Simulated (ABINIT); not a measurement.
BW:

```
CELL_PARAMETERS angstrom
1.58091 -4.24112 0.00000
1.58091 4.24112 0.00000
0.00000 0.00000 3.09513
ATOMIC_POSITIONS crystal
W 0.14461 0.85539 0.25000
W 0.85539 0.14461 0.75000
B 0.43898 0.56102 0.25000
B 0.56102 0.43898 0.75000
```

The cell comes from a database or a generator and needn't be the stable form of this composition.

Base run:

| Quantity | Value |
| --- | --- |
| Program | ABINIT 10.8.3 (patched build) |
| Functional | LDA |
| Potentials or basis | PseudoDojo NC SR LDA v0.4.1 standard |
| Cutoff | 816 eV |
| k mesh | 7 × 7 × 7 |
| Occupations | fermi-dirac, width 0.05 eV |
| Spin | no spin polarisation |

Its results: band gap on the k mesh none (metal or under the smearing width); pressure -11.2 GPa; largest force 0.099 eV/Å.

**Question.** The run is repeated on the same cell with these changes: functional from LDA to PBEsol; potentials or basis from PseudoDojo NC SR LDA v0.4.1 standard to PseudoDojo NC SR PBEsol v0.4.1 standard; cutoff from 816 eV to 925 eV. What comes out?

**Answer.** Band gap on the k mesh none (metal or under the smearing width); pressure -3.5 GPa; largest force 0.142 eV/Å.

Not every run made on this cell is shown here.

Wall time of the runs with 4 atoms in the input: PBEsol single point, 49 s on 4 MPI ranks; LDA single point, 2.4 min on one thread. They ran on Arm Neoverse V1. Launch command of the longer: `abinit run.abi > log 2>&1`. Each time covers all that its run computed. The hosts were shared, so the times are rough.
